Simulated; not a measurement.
Write the native input for the program that does the following.

```yaml
Task: single point
Functional: r2SCAN0 form with a typed share of exact exchange
Potentials_or_basis: built-in PAW
Cutoff: "500 eV (not typed: the program's choice for these potentials)"
k_mesh: 5 × 5 × 4
Occupations: fermi-dirac, width 0.05 eV
Spin: no spin polarisation
Share_of_exact_exchange: 0.35
```

Crystal: ZrTiN2.

```
Zr Ti N
1.0
     3.15874    0.00000    0.00000
     0.00000    3.15874    0.00000
     0.00000    0.00000    4.45966
Zr Ti N
1 1 2
Direct
  0.00000 0.00000 0.00000
  0.50000 0.50000 0.50000
  0.50000 0.50000 0.00000
  0.00000 0.00000 0.50000
```

The cell comes from a database or a generator and needn't be the stable form of this composition.

The input as run:

input.yaml

```yaml
crystal:
  lattice:
    - [3.158743, 0.0, 0.0]
    - [0.0, 3.158743, 0.0]
    - [0.0, 0.0, 4.459663]
  atoms:
    - { symbol: Zr, position: [0.0, 0.0, 0.0] }
    - { symbol: Ti, position: [0.5, 0.5, 0.5] }
    - { symbol: "N", position: [0.5, 0.5, 0.0] }
    - { symbol: "N", position: [0.0, 0.0, 0.5] }
hamiltonian:
  xc: { exchange: r2scan, correlation: r2scan, exx: { coeff: 0.35 } }
  pseudopotentials: { kind: paw }
kpoints:
  mp_grid: { grid: [5, 5, 4] }
scf:
  occupations: { method: fermi_dirac, width: 0.05 }
output:
  forces: true
  stress: true
  eigenvalues: true
```

Potentials or basis: built-in PAW.

Run with:

```console
$ dft run input.yaml --threads 2 --pin off --max-ram 5632MiB --backend cpu --events-out ev --progress --plain --runs-dir out
```

Results of the run:

| Item | Value |
| --- | --- |
| Pressure | -12.2 GPa |
| Band gap on the k mesh | none (metal or under the smearing width) |

Caveat: the k mesh is coarse (spacing up to 0.40 Å⁻¹), so the values aren't converged, least of all with exact exchange; the PAW data sets come from PBE, with cores solved anew for the run's functional, which leaves a small shift of forces and pressure; the thresholds are loose for stress.

Wall time 39 s on 2 threads of Arm Neoverse V2, with other jobs on the host, peak memory 1.7 GiB.
